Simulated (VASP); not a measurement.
## SiO2 under changes of volume

One of the cells (13.527 Å³/atom); the others are scaled copies at fixed shape and fractional positions:

```
Si O
1.0
     5.04278    0.00000    0.00000
    -2.52139    4.36717    0.00000
     0.00000    0.00000    5.52793
Si O
3 6
Direct
  0.50000 0.00000 0.00000
  0.50000 0.50000 0.66667
  0.00000 0.50000 0.33333
  0.20793 0.79207 0.16667
  0.20793 0.41586 0.50000
  0.41586 0.20793 0.83333
  0.79207 0.20793 0.16667
  0.79207 0.58414 0.50000
  0.58414 0.79207 0.83333
```

The cell comes from a database or a generator and needn't be the stable form of this composition.

- Program: VASP 6.6.1
- Functional: LDA
- Potentials or basis: VASP PAW LDA potentials, release 64 (Si, O)
- Cutoff: 520 eV
- k mesh: 6 × 6 × 4
- Occupations: gaussian, width 0.02 eV
- Spin: no spin polarisation

| volume (Å³/atom) | energy over the lowest point (meV/atom) | pressure (GPa) | gap on the mesh (eV) | largest force (eV/Å) |
| --- | --- | --- | --- | --- |
| 12.986 | ? | ? | ? | ? |
| 13.256 | 4.10 | 4.2 | 5.58 | 0.168 |
| 13.527 | 0.00 | 0.2 | 5.49 | 0.002 |
| 13.797 | 2.30 | -3.4 | 5.38 | 0.152 |
| 14.068 | 10.40 | -6.6 | 5.28 | 0.293 |

Problem. What does the run at 12.986 Å³/atom give?

Solution. Energy over the lowest point 15.25 meV/atom; pressure 8.6 GPa; gap on the mesh 5.67 eV; largest force 0.349 eV/Å.

Worked out: A Birch-Murnaghan fit of order 2 (a polynomial in V^(-2/3)) to the other rows has its minimum at 13.56 Å³/atom with B0 = V·E''(V) = 187 GPa at fixed shape and positions, which overstates the stiffness. It gives 15.23 meV/atom at 12.986 Å³/atom, against the run's 15.25, and -dE/dV = 8.8 GPa, against 8.6. A straight line through the other rows of the gap, of slope -5.1 eV per unit of ln V, extrapolates to 5.69 eV, against the run's 5.67.

Energies are extrapolated to zero smearing.

A mesh can miss the band edges.

Cost: 5 timed runs behind this (LDA equation of state; inputs of 9 atoms) took 60 to 71 s of wall time each (median 70 s), on 4 MPI ranks of AMD EPYC 7R13 (Zen 3). Launch command: `mpirun -np 4 vasp_std > vasp.out`. The hosts were shared with other jobs, which can slow a run.
